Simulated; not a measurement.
## TiH6O2F6: a ladder of calculations

Cell of run 1: a computed structure from the Materials Project (it need not be an observed phase).

```yaml
crystal:
  lattice:
    - [5.62745, 0.00000, 0.00000]
    - [-2.81372, 4.87351, 0.00000]
    - [0.00000, 0.00000, 5.54400]
  atoms:
    - { symbol: Ti, position: [0.00000, 0.00000, 0.00000] }
    - { symbol: H, position: [0.16026, 0.49156, 0.27746] }
    - { symbol: H, position: [0.50844, 0.66870, 0.27746] }
    - { symbol: H, position: [0.49156, 0.16026, 0.72254] }
    - { symbol: H, position: [0.33130, 0.83974, 0.27746] }
    - { symbol: H, position: [0.66870, 0.50844, 0.72254] }
    - { symbol: H, position: [0.83974, 0.33130, 0.72254] }
    - { symbol: O, position: [0.33333, 0.66667, 0.32658] }
    - { symbol: O, position: [0.66667, 0.33333, 0.67342] }
    - { symbol: F, position: [0.30046, 0.08639, 0.20872] }
    - { symbol: F, position: [0.91361, 0.21407, 0.20872] }
    - { symbol: F, position: [0.08639, 0.30046, 0.79129] }
    - { symbol: F, position: [0.78593, 0.69954, 0.20872] }
    - { symbol: F, position: [0.21407, 0.91361, 0.79129] }
    - { symbol: F, position: [0.69954, 0.78593, 0.79129] }
```

Atoms are numbered from 1 in the order listed; like atoms form one site, named after its first atom.

All runs are DFT with the program (plane waves and PAW, scalar-relativistic unless spin–orbit coupling is named, Γ-centred meshes, Fermi–Dirac smearing where given) in this cell.

Run 1: PBE, atoms as given; 420 eV, 5×5×5 k-points, smearing 0.02 eV.
Run 2: r2SCAN, atoms as given; 500 eV, 5×5×5 k-points, smearing 0.02 eV.
Run 3: PBEsol, atoms as given; 420 eV, 5×5×5 k-points, smearing 0.02 eV.

```csv
run,Ti V_zz (η),H V_zz (η),O V_zz (η),F V_zz (η)
1,-4.02 (0.00),2.35 (0.19),-15.20 (0.00),-6.56 (0.82)
2,-3.93 (0.00),2.25 (0.20),-15.46 (0.00),-6.62 (0.85)
3,?,?,?,?
```

V_zz in 10²¹ V/m².

(1) Estimate the row of run 3.

## Answers

(1) Ti: -3.99 (0.00); H: 2.41 (0.18); O: -14.83 (0.00); F: -6.54 (0.81). It lies nearest to run 1, from whose tensors on these sites it differs by 0.37 at most (largest principal value of the difference, on O).

In runs 2, 3 the atoms aren't at the calculated equilibrium (largest force 0.47, 0.47 eV/Å).

Timing: 3 timed runs behind this (inputs of 15 atoms) needed 18 to 36 s of wall time each, on one thread of Intel Xeon Platinum 8488C (Sapphire Rapids). Launch command: `dft run input.yaml --threads 1 --pin off --max-ram 2560MiB --backend cpu --events-out ev --progress --plain --runs-dir out`. The hosts were shared, and the program was a development build.
